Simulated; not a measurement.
## SiS2: the effect of functional

SiS2:

```xyz
6
Lattice="-2.7820 4.7725 2.7760 2.7820 -4.7725 2.7760 2.7820 4.7725 -2.7760" Properties=species:S:1:pos:R:3 pbc="T T T"
S     1.1618   -1.1282    2.7760
S     1.6202    5.9007    0.0000
S     1.6202    3.6443    2.7760
S     1.1618    1.1282    0.0000
Si    0.0000    0.0000    1.3880
Si    0.0000    0.0000    4.1640
```

Alike in all runs:

```yaml
Program: an electronic-structure code
Task: band structure
Potentials_or_basis: all-electron LAPW, scalar-relativistic
Basis_error_allowed: 0.002 eV/atom
k_mesh: 7 × 7 × 7
Occupations: fermi-dirac, width 0.05 eV
Spin: no spin polarisation
```

```tsv
functional	cutoff	gap on the mesh (eV)	pressure (GPa)	largest force (eV/Å)
PBEsol	251 eV (chosen from the basis error)	2.69	0.8	0.18
LDA	252 eV (chosen from the basis error)	2.58	-0.9	0.02
r2SCAN	250 eV (chosen from the basis error)	3.17	0.6	0.02
PBE	250 eV (chosen from the basis error)	?	?	?
```

**Question.** What does the run with functional PBE give?

**Answer.** gap on the mesh 2.78 eV; pressure 2.4 GPa; largest force 0.29 eV/Å.

A k mesh can miss the band edges.

Wall times with 6 atoms in the input: PBE band structure, 77 s; r2SCAN band structure, 86 s; LDA band structure, 91 s; PBEsol band structure, 96 s. They ran on 4 threads of Intel Xeon at 2.5 GHz (Skylake/Cascade Lake). This isn't a like-for-like benchmark. The hosts were shared, so the times are rough. The program was a development build.
